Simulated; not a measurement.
**CsBH4: the cell at several levels of theory**

An exercise on one series of results from a longer session: the logs are not shown, and one member is left open.

Code: an electronic-structure code. PAW datasets, plane waves, zero pressure. Spin-unpolarised throughout; all numbers are computed.

## The system as given

Space group F-43m (No. 216), cubic; a = 7.332 Å in the conventional setting, 16.42 Å³ an atom. Near Cs stand 12 H at 3.12 Å; near B stand 4 H at 1.23 Å; near H stand 1 B at 1.23 Å.

The structure in full:

```
Cs B H
1.0
     0.00000    3.66599    3.66599
     3.66599    0.00000    3.66599
     3.66599    3.66599    0.00000
Cs B H
1 1 4
Direct
  0.00000 0.00000 0.00000
  0.50000 0.50000 0.50000
  0.59662 0.59662 0.59662
  0.21014 0.59662 0.59662
  0.59662 0.59662 0.21014
  0.59662 0.21014 0.59662
```

The first run:

input.yaml

```yaml
crystal:
  lattice:
    - [0.0, 3.66598586, 3.66598586]
    - [3.66598586, 0.0, 3.66598586]
    - [3.66598586, 3.66598586, 0.0]
  atoms:
    - { symbol: Cs, position: [0.0, 0.0, 0.0] }
    - { symbol: B, position: [0.5, 0.5, 0.5] }
    - { symbol: H, position: [0.59662162, 0.59662162, 0.59662162] }
    - { symbol: H, position: [0.21013513, 0.59662162, 0.59662162] }
    - { symbol: H, position: [0.59662162, 0.59662162, 0.21013513] }
    - { symbol: H, position: [0.59662162, 0.21013513, 0.59662162] }
kpoints:
  mp_grid: { grid: [6, 6, 6] }
hamiltonian:
  xc: pbe
scf:
  occupations: { method: fermi_dirac, width: 0.02 }
relax:
  f_tol: 0.005
  cell: {}
```

Started as:

```console
$ dft run input.yaml --threads 4 --pin off --max-ram 5529MiB --backend cpu --events-out ev --progress --plain --runs-dir out
```

Steps of the session up to this table: Relaxation with PBE; Relaxing with r2SCAN; Relaxation with PBEsol; Relaxation with LDA.

One table of the session follows, with a row left open; its other results are not shown here.

It belongs to the step «The cells side by side». 

| level | a (Å) | volume (Å³/atom) |
| --- | --- | --- |
| PBE | ? | ? |
| r2SCAN | 7.335 | 16.444 |
| PBEsol | 7.219 | 15.677 |
| LDA | 7.044 | 14.561 |

**Question.** Estimate the row for PBE.

As computed: a (Å): 7.419; volume (Å³/atom): 17.013. In the column «a (Å)» it is the highest.

The first relaxation changed the volume by +3.6 % from the start. The volume runs from LDA (least) to PBE (most), a spread of 16.8 %, or 5.3 % in length if all axes shared it alike.

Wall times with 6 atoms in the input: PBE relaxation, 3 s; PBEsol relaxation, 3.5 s; LDA relaxation, 4.9 s; r2SCAN relaxation, 7.7 s. They ran on 4 threads of Arm Neoverse V1. This isn't a like-for-like benchmark. The hosts were shared, and the program was a development build.
